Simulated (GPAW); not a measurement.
# AlN (P6_3mc) in GPAW: notebook

The runs below take AlN through relaxation of cell and atoms, with PW91+D4, PBE+D3(BJ).

Everything below comes from runs of GPAW 26.7.0. Logs are shortened: lines on timing, memory, paths and dates and some standing lists are left out, and cuts for length are marked. The log counts tension as positive stress, the text compression.

## (1) The structure

The structure is hexagonal, space group P6_3mc (No. 186). The conventional cell has a = 3.113 Å, b = 3.113 Å, c = 4.981 Å, α = 90.00°, β = 90.00°, γ = 120.00°. Al (site symmetry 3m) has 4 N at 1.89 Å as nearest neighbours. N (site symmetry 3m) is surrounded by 4 Al at 1.89 Å.

## (2) Relaxation of cell and atoms, PW91+D4

run.py reads:

```python
from ase.calculators.mixing import SumCalculator
from ase.filters import FrechetCellFilter
from ase.io import read, write
from ase.optimize import FIRE
from dftd4.ase import DFTD4
from gpaw import GPAW, PW, setup_paths

setup_paths.insert(0, '.')

atoms = read('AlN.cif')

calc = GPAW(mode=PW(800),
            xc='GGA_X_PW91+GGA_C_PW91',
            kpts={'size': (7, 7, 4), 'gamma': True},
            occupations={'name': 'fermi-dirac', 'width': 0.05},
            nbands=18,
            convergence={'density': 1e-05, 'energy': 1e-05},
            maxiter=150,
            txt='gpaw.txt')
atoms.calc = SumCalculator([calc, DFTD4(method='pw91')])
opt = FIRE(FrechetCellFilter(atoms), trajectory='relax.traj', logfile='-')
done = opt.run(fmax=0.01, steps=100)
calc.write('gs.gpw')
write('result.traj', atoms)
print('Converged:', done)
print('Cell:', atoms.cell.cellpar().round(4))
print('Volume:', round(atoms.get_volume(), 4))
print(atoms.get_scaled_positions().round(5))
```

AlN.cif reads:

```cif
data_AlN
_cell_length_a 3.11300000
_cell_length_b 3.11300000
_cell_length_c 4.98100000
_cell_angle_alpha 90.00000000
_cell_angle_beta 90.00000000
_cell_angle_gamma 120.00000000
_space_group_name_H-M_alt 'P1'
_space_group_name_Hall 'P 1'
_space_group_IT_number 1
loop_
_space_group_symop_operation_xyz
'x,y,z'
loop_
_atom_site_label
_atom_site_type_symbol
_atom_site_symmetry_multiplicity
_atom_site_Wyckoff_symbol
_atom_site_fract_x
_atom_site_fract_y
_atom_site_fract_z
_atom_site_occupancy
Al1 Al 1 a 0.6666666667 0.3333333333 0.5000000000 1
Al2 Al 1 a 0.3333333333 0.6666666667 0.0000000000 1
N1 N 1 a 0.6666666667 0.3333333333 0.8800000000 1
N2 N 1 a 0.3333333333 0.6666666667 0.3800000000 1
```

Potentials or basis: PAW data sets generated in the run's folder for this functional, pw.

Run with:

```bash
> gpaw-setup -f GGA_X_PW91+GGA_C_PW91 Al N
> OMP_NUM_THREADS=1 python run.py
```

gpaw.txt:

```text
__  _  _
 | _ |_)|_||  |
 |__||  | ||/\| - 26.7.0

Input parameters:
  mode=PW(ecut=800.0),
  convergence={'density': 1e-05, 'energy': 1e-05},
  kpts=MonkhorstPack(size=(7, 7, 4), gamma=True),
  maxiter=150,
  nbands=18,
  occupations=Occupations(name='fermi-dirac', width=0.05),
  xc=XC(name='GGA_X_PW91+GGA_C_PW91')

Diagonalizing LCAO Hamiltonian
Converting LCAO to pw mode

           N

           Al
        N

        Al

Atoms  # Å, Bohr magnetons
|   | symbol |         x |        y |        z |    initial magnetic moments |
|---|--------|-----------|----------|----------|-----------------------------|
| 0 |     Al |  1.556500 | 0.898646 | 2.490500 | ( 0.0000,  0.0000,  0.0000) |
| 1 |     Al | -0.000000 | 1.797291 | 0.000000 | ( 0.0000,  0.0000,  0.0000) |
| 2 |      N |  1.556500 | 0.898646 | 4.383280 | ( 0.0000,  0.0000,  0.0000) |
| 3 |      N | -0.000000 | 1.797291 | 1.892780 | ( 0.0000,  0.0000,  0.0000) |

Unit cell  # Å
| periodic |         x |        y |        z |  lengths |     angles |
|----------|-----------|----------|----------|----------|------------|
|      yes |  3.113000 | 0.000000 | 0.000000 | 3.113000 |  90.000000 |
|      yes | -1.556500 | 2.695937 | 0.000000 | 3.113000 |  90.000000 |
|      yes |  0.000000 | 0.000000 | 4.981000 | 4.981000 | 120.000000 |

Number of symmetries: 6
Symmetry operations  # r_c * U_cc + t_c -> r_c
|   | kind |            matrix            |
|---|------|------------------------------|
| 0 |  σ   |  1, 1, 0,  0,-1, 0,  0, 0, 1 |
| 1 |  E   |  1, 0, 0,  0, 1, 0,  0, 0, 1 |
| 2 |  C3  |  0, 1, 0, -1,-1, 0,  0, 0, 1 |
| 3 |  σ   |  0,-1, 0, -1, 0, 0,  0, 0, 1 |
| 4 |  σ   | -1, 0, 0,  1, 1, 0,  0, 0, 1 |
| 5 |  C3  | -1,-1, 0,  1, 0, 0,  0, 0, 1 |

BZ-sampling:
  Number of BZ points: 196
  Number of IBZ points: 28

  Monkhorst-Pack size: [7, 7, 4]
  Monkhorst-Pack shift: [0.0, 0.0, 0.125]
[... 120 lines left out ...]
|iter     | |      energy | eigst |  dens |
|---------|-|-------------|-------|-------|
|iter:   1| |  -34.080423 | -0.25 |       |
|iter:   2| |  -33.011488 | -2.03 | -0.55 |
|iter:   3| |  -29.926294 | -0.76 | -0.60 |
|iter:   4| |  -29.940882 | -2.90 | -1.23 |
|iter:   5| |  -29.950188 | -3.54 | -1.53 |
|iter:   6| |  -29.950244 | -5.43 | -2.76 |
|iter:   7| |  -29.950246c| -6.48 | -3.15 |
|iter:   8| |  -29.950246c| -7.94c| -4.34 |
|iter:   9| |  -29.950245c| -7.61c| -4.63 |
|iter:  10| |  -29.950246c| -8.37c| -4.99 |
|iter:  11| |  -29.950246c| -9.64c| -5.91c|

Converged in 11 steps
Energy contributions relative to reference atoms: (reference = -16179.002933)

Energy contributions:
  Kinetic:          34.406892
  Coulomb:         -29.728515
  Zero:              0.155520
  External:          0.000000
  Xc:              -34.784143
  Entropy:          -0.000000
  Spinorbit:         0.000000
  ----------------------------
  Free energy:     -29.950246
  Extrapolated:    -29.950246
[... 50 lines left out ...]
           Al
        N

        Al

Atoms  # Å, Bohr magnetons
|   | symbol |         x |        y |         z |    initial magnetic moments |
|---|--------|-----------|----------|-----------|-----------------------------|
| 0 |     Al |  1.556365 | 0.898568 |  2.489685 | ( 0.0000,  0.0000,  0.0000) |
| 1 |     Al | -0.000000 | 1.797136 | -0.001282 | ( 0.0000,  0.0000,  0.0000) |
| 2 |      N |  1.556365 | 0.898568 |  4.385404 | ( 0.0000,  0.0000,  0.0000) |
| 3 |      N | -0.000000 | 1.797136 |  1.894432 | ( 0.0000,  0.0000,  0.0000) |

Unit cell  # Å
| periodic |         x |         y |         z |  lengths |     angles |
|----------|-----------|-----------|-----------|----------|------------|
|      yes |  3.112731 | -0.000000 | -0.000000 | 3.112731 |  90.000000 |
|      yes | -1.556365 |  2.695704 |  0.000000 | 3.112731 |  90.000000 |
|      yes | -0.000000 |  0.000000 |  4.981936 | 4.981936 | 120.000000 |

Number of symmetries: 6
Symmetry operations  # r_c * U_cc + t_c -> r_c
|   | kind |            matrix            |
|---|------|------------------------------|
| 0 |  σ   |  1, 1, 0,  0,-1, 0,  0, 0, 1 |
| 1 |  E   |  1, 0, 0,  0, 1, 0,  0, 0, 1 |
| 2 |  C3  |  0, 1, 0, -1,-1, 0,  0, 0, 1 |
| 3 |  σ   |  0,-1, 0, -1, 0, 0,  0, 0, 1 |
| 4 |  σ   | -1, 0, 0,  1, 1, 0,  0, 0, 1 |
| 5 |  C3  | -1,-1, 0,  1, 0, 0,  0, 0, 1 |

BZ-sampling:
  Number of BZ points: 196
  Number of IBZ points: 28

  Monkhorst-Pack size: [7, 7, 4]
  Monkhorst-Pack shift: [0.0, 0.0, 0.125]
[... 182 lines left out ...]
Forces  # eV/Ang
|        x |        y |        z |
|----------|----------|----------|
|  0.00000 |  0.00000 | -0.08990 |  # Al   0
|  0.00000 | -0.00000 | -0.08988 |  # Al   1
| -0.00000 |  0.00000 |  0.09202 |  # N    2
|  0.00000 |  0.00000 |  0.09171 |  # N    3

Diagonalizing LCAO Hamiltonian
Converting LCAO to pw mode

           N

           Al
        N

        Al

Atoms  # Å, Bohr magnetons
|   | symbol |         x |        y |         z |    initial magnetic moments |
|---|--------|-----------|----------|-----------|-----------------------------|
| 0 |     Al |  1.556134 | 0.898434 |  2.488300 | ( 0.0000,  0.0000,  0.0000) |
| 1 |     Al | -0.000000 | 1.796869 | -0.003463 | ( 0.0000,  0.0000,  0.0000) |
| 2 |      N |  1.556134 | 0.898434 |  4.389027 | ( 0.0000,  0.0000,  0.0000) |
| 3 |      N | -0.000000 | 1.796869 |  1.897251 | ( 0.0000,  0.0000,  0.0000) |

Unit cell  # Å
| periodic |         x |         y |         z |  lengths |     angles |
|----------|-----------|-----------|-----------|----------|------------|
|      yes |  3.112268 | -0.000000 |  0.000000 | 3.112268 |  90.000000 |
|      yes | -1.556134 |  2.695303 | -0.000000 | 3.112268 |  90.000000 |
|      yes |  0.000000 | -0.000000 |  4.983528 | 4.983528 | 120.000000 |

Number of symmetries: 2
Symmetry operations  # r_c * U_cc + t_c -> r_c
|   | kind |            matrix            |
|---|------|------------------------------|
| 0 |  E   |  1, 0, 0,  0, 1, 0,  0, 0, 1 |
| 1 |  σ   |  0,-1, 0, -1, 0, 0,  0, 0, 1 |
[... 127 lines left out ...]
|iter     | |      energy | eigst |  dens |
|---------|-|-------------|-------|-------|
|iter:   1| |  -34.080178 | -0.24 |       |
|iter:   2| |  -33.011565 | -2.03 | -0.55 |
|iter:   3| |  -29.927534 | -0.76 | -0.60 |
|iter:   4| |  -29.942049 | -2.90 | -1.23 |
|iter:   5| |  -29.951408 | -3.54 | -1.53 |
|iter:   6| |  -29.951468 | -5.43 | -2.76 |
|iter:   7| |  -29.951473c| -6.48 | -3.15 |
|iter:   8| |  -29.951473c| -7.84c| -4.31 |
|iter:   9| |  -29.951473c| -7.55c| -4.58 |
|iter:  10| |  -29.951473c| -8.33c| -4.98 |
|iter:  11| |  -29.951473c| -9.64c| -5.89c|

Converged in 11 steps
Energy contributions relative to reference atoms: (reference = -16179.002933)

Energy contributions:
  Kinetic:          34.369033
  Coulomb:         -29.696762
  Zero:              0.155512
  External:          0.000000
  Xc:              -34.779255
  Entropy:          -0.000000
  Spinorbit:         0.000000
  ----------------------------
  Free energy:     -29.951473
  Extrapolated:    -29.951473
[... 203 lines left out ...]
|iter     | |      energy | eigst |  dens |
|---------|-|-------------|-------|-------|
|iter:   1| |  -29.954281 | -2.29 |       |
|iter:   2| |  -29.953834 | -5.00 | -2.27 |
|iter:   3| |  -29.951381 | -3.88 | -2.30 |
|iter:   4| |  -29.951368 | -5.28 | -3.07 |
|iter:   5| |  -29.951375c| -7.34 | -3.78 |
|iter:   6| |  -29.951375c| -8.35c| -4.46 |
|iter:   7| |  -29.951375c| -8.56c| -5.14c|

Converged in 7 steps
Energy contributions relative to reference atoms: (reference = -16179.002933)

Energy contributions:
  Kinetic:          34.352915
  Coulomb:         -29.682490
  Zero:              0.155482
  External:          0.000000
  Xc:              -34.777281
  Entropy:          -0.000000
  Spinorbit:         0.000000
  ----------------------------
  Free energy:     -29.951375
  Extrapolated:    -29.951375
[... 196 lines left out ...]
convergence criteria:
[... 6 lines left out ...]
|iter     | |      energy | eigst |  dens |
|---------|-|-------------|-------|-------|
|iter:   1| |  -29.951014 | -5.06 |       |
|iter:   2| |  -29.951051 | -7.83c| -3.06 |
|iter:   3| |  -29.951374 | -6.34 | -3.08 |
|iter:   4| |  -29.951390 | -8.03c| -3.72 |
|iter:   5| |  -29.951392c| -8.03c| -4.13 |
|iter:   6| |  -29.951393c| -7.89c| -4.40 |
|iter:   7| |  -29.951393c| -9.32c| -5.80c|

Converged in 7 steps
Energy contributions relative to reference atoms: (reference = -16179.002933)

Energy contributions:
  Kinetic:          34.353801
  Coulomb:         -29.683236
  Zero:              0.155474
  External:          0.000000
  Xc:              -34.777432
  Entropy:          -0.000000
  Spinorbit:         0.000000
  ----------------------------
  Free energy:     -29.951393
  Extrapolated:    -29.951393
[... 203 lines left out ...]
|iter     | |      energy | eigst |  dens |
|---------|-|-------------|-------|-------|
|iter:   1| |  -29.951060 | -4.50 |       |
|iter:   2| |  -29.951095 | -7.22 | -3.02 |
|iter:   3| |  -29.951399 | -5.92 | -3.04 |
|iter:   4| |  -29.951421 | -7.62c| -3.66 |
|iter:   5| |  -29.951424c| -7.67c| -4.09 |
|iter:   6| |  -29.951424c| -8.18c| -4.60 |
|iter:   7| |  -29.951424c| -9.27c| -5.75c|

Converged in 7 steps
Energy contributions relative to reference atoms: (reference = -16179.002933)

Energy contributions:
  Kinetic:          34.355564
  Coulomb:         -29.684772
  Zero:              0.155478
  External:          0.000000
  Xc:              -34.777693
  Entropy:           0.000000
  Spinorbit:         0.000000
  ----------------------------
  Free energy:     -29.951424
  Extrapolated:    -29.951424
[... 716 lines left out ...]
Forces  # eV/Ang
|        x |        y |        z |
|----------|----------|----------|
|  0.00005 | -0.00003 |  0.00649 |  # Al   0
| -0.00005 |  0.00003 |  0.00649 |  # Al   1
| -0.00001 |  0.00001 | -0.00304 |  # N    2
|  0.00002 | -0.00001 | -0.00304 |  # N    3

# Writing to gs.gpw (mode='')
```

Wall time 4.6 min (1 thread of Arm Neoverse V1, shared host); peak memory 0.35 GiB.

What came out:

```
Free energy                  : -30.9659 eV
Energy gained by relaxing    : 0.3 meV/atom
Ionic steps                  : 9
Pressure after relaxing      : 0.0 GPa
Largest force after relaxing : 0.006 eV/Å
Band gap on the k mesh       : 4.24 eV, direct
Dispersion energy per atom   : -0.254 eV
```

Forces in eV/Å, atoms in the order of the input:
```
Al   0.000  0.000  0.006
Al   0.000  0.000  0.006
N    0.000  0.000 -0.003
N    0.000  0.000 -0.003
```

The path:
```tsv
step	energy change (eV)	largest force (eV/Å)	pressure (GPa)	volume (Å³)
1	0.0000	0.1300	0.03	41.80
2	-0.0006	0.0919	0.02	41.80
3	-0.0012	0.0284	0.00	41.80
4	-0.0011	0.0447	-0.02	41.81
5	-0.0011	0.0418	-0.02	41.80
6	-0.0011	0.0360	-0.02	41.80
7	-0.0012	0.0278	-0.01	41.80
8	-0.0012	0.0177	-0.01	41.80
9	-0.0012	0.0064	-0.01	41.80
```

Final structure:
```cif
data_structure
_symmetry_space_group_name_H-M 'P 1'
_symmetry_Int_Tables_number 1
_cell_length_a 3.1120
_cell_length_b 3.1120
_cell_length_c 4.9843
_cell_angle_alpha 90.000
_cell_angle_beta 90.000
_cell_angle_gamma 120.000
_cell_volume 41.80
loop_
_atom_site_label
_atom_site_type_symbol
_atom_site_fract_x
_atom_site_fract_y
_atom_site_fract_z
_atom_site_occupancy
Al1 Al 0.66667 0.33333 0.49911 1
Al2 Al 0.33333 0.66667 0.99911 1
N1 N 0.66667 0.33333 0.88095 1
N2 N 0.33333 0.66667 0.38095 1
```

Levels at points of the mesh, in eV from the valence-band top:
```csv
k point,band 6,band 7,band 8,band 9,band 10,band 11
"(0.00, 0.00, 0.00)",-0.22,-0.22,0.00,4.24,6.68,10.62
"(0.00, 0.00, 0.50)",-0.55,-0.55,-0.55,6.49,6.49,10.34
```

Caveat: the real-space grid changes only in steps as the cell moves.

## (3) Relaxation of cell and atoms, PBE+D3(BJ), target pressure 10 GPa, at which the enthalpy is minimised

run.py reads:

```python
from ase.calculators.mixing import SumCalculator
from ase.filters import FrechetCellFilter
from ase.io import read, write
from ase.optimize import LBFGS
from ase.units import GPa
from dftd3.ase import DFTD3
from gpaw import GPAW, PW

atoms = read('AlN.xyz')

calc = GPAW(mode=PW(800),
            xc='PBE',
            kpts={'size': (7, 7, 4), 'gamma': True},
            occupations={'name': 'fermi-dirac', 'width': 0.05},
            nbands=18,
            convergence={'density': 1e-05, 'energy': 1e-05},
            maxiter=150,
            txt='gpaw.txt')
atoms.calc = SumCalculator([calc, DFTD3(method='pbe', damping='d3bj')])
opt = LBFGS(FrechetCellFilter(atoms, scalar_pressure=10 * GPa), trajectory='relax.traj', logfile='-')
done = opt.run(fmax=0.02, steps=40)
calc.write('gs.gpw')
write('result.traj', atoms)
print('Converged:', done)
print('Cell:', atoms.cell.cellpar().round(4))
print('Volume:', round(atoms.get_volume(), 4))
print(atoms.get_scaled_positions().round(5))
```

AlN.xyz reads:

```xyz
4
Lattice="3.1130000000 0.0000000000 0.0000000000 -1.5565000000 2.6959370820 0.0000000000 0.0000000000 0.0000000000 4.9810000000" Properties=species:S:1:pos:R:3 pbc="T T T"
Al     1.5565000002      0.8986456939      2.4905000000
Al    -0.0000000002      1.7972913881      0.0000000000
N      1.5565000002      0.8986456939      4.3832800000
N     -0.0000000002      1.7972913881      1.8927800000
```

Potentials or basis: GPAW PAW data sets (gpaw-data 1.2.1), pw.

Run with:

```bash
> OMP_NUM_THREADS=1 python run.py
```

gpaw.txt:

```text
__  _  _
 | _ |_)|_||  |
 |__||  | ||/\| - 26.7.0

Input parameters:
  mode=PW(ecut=800.0),
  convergence={'density': 1e-05, 'energy': 1e-05},
  kpts=MonkhorstPack(size=(7, 7, 4), gamma=True),
  maxiter=150,
  nbands=18,
  occupations=Occupations(name='fermi-dirac', width=0.05),
  xc=XC(name='PBE')

Diagonalizing LCAO Hamiltonian
Converting LCAO to pw mode

           N

           Al
        N

        Al

Atoms  # Å, Bohr magnetons
|   | symbol |         x |        y |        z |    initial magnetic moments |
|---|--------|-----------|----------|----------|-----------------------------|
| 0 |     Al |  1.556500 | 0.898646 | 2.490500 | ( 0.0000,  0.0000,  0.0000) |
| 1 |     Al | -0.000000 | 1.797291 | 0.000000 | ( 0.0000,  0.0000,  0.0000) |
| 2 |      N |  1.556500 | 0.898646 | 4.383280 | ( 0.0000,  0.0000,  0.0000) |
| 3 |      N | -0.000000 | 1.797291 | 1.892780 | ( 0.0000,  0.0000,  0.0000) |

Unit cell  # Å
| periodic |         x |        y |        z |  lengths |     angles |
|----------|-----------|----------|----------|----------|------------|
|      yes |  3.113000 | 0.000000 | 0.000000 | 3.113000 |  90.000000 |
|      yes | -1.556500 | 2.695937 | 0.000000 | 3.113000 |  90.000000 |
|      yes |  0.000000 | 0.000000 | 4.981000 | 4.981000 | 120.000000 |

Number of symmetries: 6
Symmetry operations  # r_c * U_cc + t_c -> r_c
|   | kind |            matrix            |
|---|------|------------------------------|
| 0 |  σ   |  1, 1, 0,  0,-1, 0,  0, 0, 1 |
| 1 |  E   |  1, 0, 0,  0, 1, 0,  0, 0, 1 |
| 2 |  C3  |  0, 1, 0, -1,-1, 0,  0, 0, 1 |
| 3 |  σ   |  0,-1, 0, -1, 0, 0,  0, 0, 1 |
| 4 |  σ   | -1, 0, 0,  1, 1, 0,  0, 0, 1 |
| 5 |  C3  | -1,-1, 0,  1, 0, 0,  0, 0, 1 |

BZ-sampling:
  Number of BZ points: 196
  Number of IBZ points: 28
[... 177 lines left out ...]
Gap: 4.231 eV
Transition (v -> c):
  (s=0, k=0, n=7, [0.00, 0.00, 0.00]) -> (s=0, k=0, n=8, [0.00, 0.00, 0.00])
No difference between direct/indirect transitions

Stress tensor  # eV/Ang^3
|         x |         y |         z |
|-----------|-----------|-----------|
| -0.025522 |  0.000000 |  0.000000 |
|  0.000000 | -0.025522 | -0.000000 |
|  0.000000 | -0.000000 | -0.035404 |

Forces  # eV/Ang
|        x |       y |        z |
|----------|---------|----------|
|  0.00000 | 0.00000 | -0.13282 |  # Al   0
| -0.00000 | 0.00000 | -0.13281 |  # Al   1
| -0.00000 | 0.00000 |  0.13349 |  # N    2
|  0.00000 | 0.00000 |  0.13277 |  # N    3

Interpolating wave functions to new cell

           N

           Al
        N

        Al

Atoms  # Å, Bohr magnetons
|   | symbol |         x |        y |         z |    initial magnetic moments |
|---|--------|-----------|----------|-----------|-----------------------------|
| 0 |     Al |  1.552817 | 0.896520 |  2.483665 | ( 0.0000,  0.0000,  0.0000) |
| 1 |     Al | -0.000000 | 1.793039 | -0.001883 | ( 0.0000,  0.0000,  0.0000) |
| 2 |      N |  1.552817 | 0.896520 |  4.376458 | ( 0.0000,  0.0000,  0.0000) |
| 3 |      N | -0.000000 | 1.793039 |  1.890899 | ( 0.0000,  0.0000,  0.0000) |
[... 1062 lines left out ...]
xc functional:
[... 9 lines left out ...]
|iter     | |      energy | eigst |  dens |
|---------|-|-------------|-------|-------|
|iter:   1| |  -29.595320 | -4.89 |       |
|iter:   2| |  -29.595345 | -7.71c| -3.14 |
|iter:   3| |  -29.595561 | -6.32 | -3.16 |
|iter:   4| |  -29.595573 | -8.02c| -3.79 |
|iter:   5| |  -29.595575c| -7.55c| -4.23 |
|iter:   6| |  -29.595575c| -8.52c| -4.85 |
|iter:   7| |  -29.595575c| -9.22c| -5.68c|

Converged in 7 steps
Energy contributions relative to reference atoms: (reference = -16170.289538)

Energy contributions:
  Kinetic:          43.791128
  Coulomb:         -37.147372
  Zero:              0.153694
  External:          0.000000
  Xc:              -36.393025
  Entropy:          -0.000000
  Spinorbit:         0.000000
  ----------------------------
  Free energy:     -29.595575
  Extrapolated:    -29.595575
[... 262 lines left out ...]
Stress tensor  # eV/Ang^3
|         x |         y |         z |
|-----------|-----------|-----------|
| -0.091718 | -0.000000 |  0.000000 |
| -0.000000 | -0.091718 |  0.000000 |
|  0.000000 | -0.000000 | -0.091068 |

Forces  # eV/Ang
|        x |        y |        z |
|----------|----------|----------|
| -0.00000 |  0.00000 | -0.00118 |  # Al   0
|  0.00000 | -0.00000 | -0.00129 |  # Al   1
|  0.00000 |  0.00000 |  0.00000 |  # N    2
| -0.00000 | -0.00000 |  0.00045 |  # N    3

# Writing to gs.gpw (mode='')
```

Wall time 1.9 min (1 thread of Arm Neoverse V1, shared host); peak memory 0.26 GiB.

Results:

```yaml
Free_energy: -30.7166 eV
Relaxed_volume: 10.01 Å³/atom
Relaxed_cell: a = 3.071 Å, b = 3.071 Å, c = 4.901 Å, α = 90.00°, β = 90.00°, γ = 120.00°
Space_group_after_relaxing_to_0.05_Å: P6_3mc (No. 186)
Energy_change_on_relaxing_the_enthalpy_is_what_falls: +15.5 meV/atom
Ionic_steps: 7
Pressure_after_relaxing: 10.0 GPa
Band_gap_on_the_k_mesh: 4.57 eV, direct
Dispersion_energy_per_atom: -0.280 eV
```

The path:
```tsv
step	energy change (eV)	largest force (eV/Å)	pressure (GPa)	volume (Å³)
1	0.0000	0.1328	0.37	41.80
2	0.0022	0.0805	1.76	41.52
3	0.0602	0.1222	9.79	40.07
4	0.0588	0.0663	9.74	40.08
5	0.0613	0.0120	10.00	40.03
6	0.0614	0.0112	10.02	40.03
7	0.0620	0.0009	10.03	40.02
```

Final structure:
```
Al N
1.0
     3.07084    0.00000    0.00000
    -1.53542    2.65942    0.00000
     0.00000    0.00000    4.90058
Al N
2 2
Direct
  0.66667 0.33333 0.49861
  0.33333 0.66667 0.99861
  0.66667 0.33333 0.88143
  0.33333 0.66667 0.38143
```

Levels at points of the mesh, in eV from the valence-band top:
```tsv
k point	band 4	band 5	band 6	band 7	band 8	band 9	band 10	band 11	band 12	band 13
(0.00, 0.00, 0.00)	-0.94	-0.94	-0.27	-0.27	0.00	4.57	6.99	10.97	11.39	11.39
(0.00, 0.00, 0.50)	-3.41	-0.61	-0.61	-0.61	-0.61	6.81	6.81	10.67	10.67	11.72
```

Caveat: the real-space grid changes only in steps as the cell moves. A hybrid or GW would open this gap; PBE tends to underestimate it.
